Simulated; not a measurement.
The system is ZrTiN2.

```
CELL_PARAMETERS angstrom
1.57391 0.90870 5.11815
-1.57391 0.90870 5.11815
0.00000 -1.81740 5.11815
ATOMIC_POSITIONS crystal
Zr 0.50000 0.50000 0.50000
Ti 0.00000 0.00000 0.00000
N 0.25633 0.25633 0.25633
N 0.74367 0.74367 0.74367
```

The cell comes from a database or a generator and needn't be the stable form of this composition.

* Program: an electronic-structure code
* Task: relaxation of cell and atoms
* Functional: PBEsol
* Potentials or basis: built-in PAW
* Cutoff: 420 eV (not typed: the program's choice for these potentials)
* k mesh: 10 × 10 × 10
* Occupations: fermi-dirac, width 0.05 eV
* Spin: no spin polarisation

At the start: volume 10.98 Å³/atom.

**Question.** Where does the relaxation end?

**Answer.** It ends after 8 steps and the volume is 10.55 Å³/atom (-3.9 %); space group R-3m (No. 166, to 0.05 Å).

Step by step:
```csv
step,energy change (eV),largest force (eV/Å),volume (Å³)
1,0.0000,0.2016,43.92
2,-0.0556,0.2402,41.75
3,-0.0623,0.0317,42.29
4,-0.0625,0.0261,42.27
5,-0.0628,0.0000,42.23
6,-0.0589,0.0006,42.23
7,-0.0590,0.0001,42.21
8,-0.0589,0.0001,42.21
```

Final structure:
```cif
data_structure
_symmetry_space_group_name_H-M 'P 1'
_symmetry_Int_Tables_number 1
_cell_length_a 5.3666
_cell_length_b 5.3666
_cell_length_c 5.3666
_cell_angle_alpha 33.618
_cell_angle_beta 33.618
_cell_angle_gamma 33.618
_cell_volume 42.21
loop_
_atom_site_label
_atom_site_type_symbol
_atom_site_fract_x
_atom_site_fract_y
_atom_site_fract_z
_atom_site_occupancy
Zr1 Zr 0.50000 0.50000 0.50000 1
Ti1 Ti 0.00000 0.00000 0.00000 1
N1 N 0.25590 0.25590 0.25590 1
N2 N 0.74410 0.74410 0.74410 1
```

Caveat: the plane-wave basis is chosen anew once the cell has moved, so the energies of steps on either side of that aren't comparable; the pressure holds a Pulay correction of +0.4 GPa for the finite cutoff; the PAW data sets come from PBE, with cores solved anew for the run's functional, which leaves a small shift of forces and pressure.

Cost: the PBEsol cell relaxation behind this (4 atoms in its input) needed 30 s (wall time) on 2 threads of Arm Neoverse V1, with a peak memory of 0.43 GiB. The command was `dft run input.yaml --threads 2 --pin off --max-ram 5632MiB --backend cpu --events-out ev --progress --plain --runs-dir out`. The host was shared, and the program was a development build.
